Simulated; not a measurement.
# Se: the effect of target pressure

The system is Se.

```
Se
1.0
     4.36620    0.00000    0.00000
    -2.18310    3.78124    0.00000
     0.00000    0.00000    4.95360
Se
3
Direct
  0.77460 0.77460 0.00000
  0.00000 0.22540 0.66667
  0.22540 0.00000 0.33333
```

Alike in all runs:

* Program: an electronic-structure code
* Task: relaxation of cell and atoms
* Functional: PBE
* Potentials or basis: built-in PAW
* Cutoff: 420 eV (not typed: the program's choice for these potentials)
* k mesh: 7 × 7 × 6
* Occupations: fermi-dirac, width 0.05 eV
* Spin: no spin polarisation

Each run relaxes the cell or the atoms first.

| target pressure | relaxed volume (Å³/atom) | gap on the mesh (eV) |
| --- | --- | --- |
| 0 GPa | 29.77 | 1.20 |
| 2 GPa | 25.04 | 0.95 |
| 5 GPa | 22.79 | 0.85 |
| 10 GPa | 20.91 | 0.68 |
| 20 GPa | 18.85 | 0.30 |
| 30 GPa | ? | ? |

**Question.** What does the run with target pressure 30 GPa give?

**Answer.** Relaxed volume 17.24 Å³/atom; gap on the mesh none.

Worked out: A parabola through the other rows of the relaxed volume, of slope 1.05 Å³/atom per GPa there, extrapolates to 25.66 Å³/atom, against the run's 17.24.

Caveats: the plane-wave basis is chosen anew once the cell has moved, so the energies of steps on either side of that aren't comparable; odd divisions of the mesh miss points on the zone boundary, where band edges often lie, so the gap on the mesh can be too wide (some runs); the volume moved by over 15 % (some runs).

A k mesh can miss the band edges.

A gap of «none» marks a metal or a gap under the smearing width.

Timing: 6 timed runs behind this (PBE cell relaxation; inputs of 3 atoms) took 18 to 37 s of wall time each (median 23 s), on 2 threads of Intel Xeon 6975P-C (Granite Rapids). Launch command: `dft run input.yaml --threads 2 --pin off --max-ram 5632MiB --backend cpu --events-out ev --progress --plain --runs-dir out`. The hosts were shared, and the program was a development build.
